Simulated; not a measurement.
Write the native input for the program that does the following.

```
Task                              : electrostatic potential
Functional                        : PBE
Potentials or basis               : built-in PAW
Cutoff                            : 420 eV (not typed: the program's choice for these potentials)
k mesh                            : 4 × 4 × 1
Occupations                       : fermi-dirac, width 0.05 eV
Spin                              : no spin polarisation
Boundary along the surface normal : isolated
Miller                            : [1, 0, 0]
Adsorbate                         : Br2
Bulk formula                      : Sb
```

Sb6Br, a slab with vacuum:

```
Sb Br
1.0
     6.32000    0.00000    0.00000
     0.00000    6.32000    0.00000
     0.00000    0.00000   24.32000
Sb Br
12 2
Direct
  0.00000 0.00000 0.32895
  0.00000 0.50000 0.32895
  0.50000 0.00000 0.32895
  0.50000 0.50000 0.32895
  0.00000 0.00000 0.45888
  0.00000 0.50000 0.45888
  0.50000 0.00000 0.45888
  0.50000 0.50000 0.45888
  0.00000 0.00000 0.58882
  0.00000 0.50000 0.58882
  0.50000 0.00000 0.58882
  0.50000 0.50000 0.58882
  0.50000 0.50000 0.71217
  0.12321 0.48191 0.71217
```

The cell isn't the ideal one: Br2 (flat) over a top site of the (1 0 0) slab of Sb, cut from the database cell, not relaxed.

These files were run (other wordings do the same):

input.yaml

```yaml
crystal:
  lattice:
    - [6.32, 0.0, 0.0]
    - [0.0, 6.32, 0.0]
    - [0.0, 0.0, 24.32]
  atoms:
    - { symbol: Sb, position: [0.0, 0.0, 0.3289473684] }
    - { symbol: Sb, position: [0.0, 0.5, 0.3289473684] }
    - { symbol: Sb, position: [0.5, 0.0, 0.3289473684] }
    - { symbol: Sb, position: [0.5, 0.5, 0.3289473684] }
    - { symbol: Sb, position: [0.0, 0.0, 0.4588815789] }
    - { symbol: Sb, position: [0.0, 0.5, 0.4588815789] }
    - { symbol: Sb, position: [0.5, 0.0, 0.4588815789] }
    - { symbol: Sb, position: [0.5, 0.5, 0.4588815789] }
    - { symbol: Sb, position: [0.0, 0.0, 0.5888157895] }
    - { symbol: Sb, position: [0.0, 0.5, 0.5888157895] }
    - { symbol: Sb, position: [0.5, 0.0, 0.5888157895] }
    - { symbol: Sb, position: [0.5, 0.5, 0.5888157895] }
    - { symbol: Br, position: [0.5, 0.5, 0.7121710526] }
    - { symbol: Br, position: [0.1232105075, 0.4819075083, 0.7121710526] }
  periodic: [true, true, false]
hamiltonian:
  xc: pbe
  pseudopotentials: { kind: paw }
kpoints:
  mp_grid: { grid: [4, 4, 1] }
scf:
  occupations: { method: fermi_dirac, width: 0.05 }
output:
  forces: true
  eigenvalues: true
  write_density: true
  write_potential: true
  elf: true
  volumetric_format: npy
```

Potentials or basis: built-in PAW.

The run is started by

```bash
$ dft run input.yaml --threads 4 --pin off --max-ram 11264MiB --backend cpu --events-out ev --progress --plain --runs-dir out
```

It gave:

```
Largest force          : 2.061 eV/Å
Band gap on the k mesh : none (metal or under the smearing width)
```

Wall time 93 s on 4 threads of Intel(R) Xeon(R) 6975P-C (Granite Rapids), with other jobs on the host, peak memory 4.1 GiB.
